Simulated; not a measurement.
# MgPd: pressure against volume

The task here is to estimate one member of a computed series from the others.

Program: an electronic-structure code. Level of theory: DFT PBE, scalar-relativistic. These are calculated values, not measurements.

## The structure to begin with

Symmetry: Pm-3m, No. 221, cubic system. The conventional cell has a = 3.160 Å, b = 3.160 Å, c = 3.160 Å, α = 90.00°, β = 90.00°, γ = 90.00°. Mg (site symmetry m-3m) has 8 Pd at 2.74 Å as nearest neighbours. Pd (site symmetry m-3m) is surrounded by 8 Mg at 2.74 Å.

Structure file:

```cif
data_structure
_symmetry_space_group_name_H-M 'Pm-3m'
_symmetry_Int_Tables_number 221
_cell_length_a 3.1600
_cell_length_b 3.1600
_cell_length_c 3.1600
_cell_angle_alpha 90.000
_cell_angle_beta 90.000
_cell_angle_gamma 90.000
_cell_volume 31.55
loop_
_atom_site_label
_atom_site_type_symbol
_atom_site_symmetry_multiplicity
_atom_site_Wyckoff_symbol
_atom_site_fract_x
_atom_site_fract_y
_atom_site_fract_z
_atom_site_occupancy
Mg1 Mg 1 a 0.00000 0.00000 0.00000 1
Pd1 Pd 1 b 0.50000 0.50000 0.50000 1
```

The file gives the conventional cell by its symmetry; the runs use the cell typed in the input.

Structure: COD 1538006, as refined from experiment and not relaxed.

Atoms are numbered in the order of the input: Mg1, Pd2.

Set-up of the first run:

input.yaml

```yaml
crystal:
  lattice:
    - [3.0960408524, 0.0, 0.0]
    - [0.0, 3.0960408524, 0.0]
    - [0.0, 0.0, 3.0960408524]
  atoms:
    - { symbol: Mg, position: [0.0, 0.0, 0.0] }
    - { symbol: Pd, position: [0.5, 0.5, 0.5] }
kpoints:
  mp_grid: { grid: [10, 10, 10] }
scf:
  occupations: { method: fermi_dirac, width: 0.05 }
hamiltonian:
  xc: pbe
  pseudopotentials: { kind: all_electron, lapw: { basis_error: 0.001 } }
output:
  forces: true
  stress: true
  eigenvalues: true
```

Steps of the session up to this table: Volume × 0.9405, LAPW; Volume × 0.9405, PAW; Volume × 0.9405, crystal datasets; Volume × 0.98, LAPW; Volume × 0.98, PAW; Volume × 1.02, LAPW; Volume × 1.02, PAW; Volume × 1.06, LAPW; Volume × 1.06, PAW; Volume × 1.06, crystal datasets.

One of the session's tables, all rows but one given; the rest of the session is left out.

It belongs to the step «The equation of state». 

```
          method  volume (Å³/atom)  pressure (GPa)
            LAPW            14.839            9.93
            LAPW            15.462            4.75
            LAPW            15.777            2.52
            LAPW            16.093               ?
            LAPW            16.724           -2.87
             PAW            14.839            9.97
             PAW            15.462            4.80
             PAW            15.777            2.57
             PAW            16.093            0.58
             PAW            16.724           -2.82
crystal datasets            14.839            9.93
crystal datasets            15.777            2.52
crystal datasets            16.724           -2.87
```

**Question.** Estimate the row for LAPW, 16.093.

As computed: pressure (GPa): 0.53. In the column «pressure (GPa)» it lies between PAW, 16.724 (-2.82) and PAW, 16.093 (0.58).

Caveats from the session: Warnings in the runs' records: gradients without spin orbit, crystal datasets made.

Cost: 13 timed runs behind this (inputs of 2 atoms) needed 2.1 to 9.4 s of wall time each (median 5.2 s), on one thread (processor not recorded). The program was a development build.
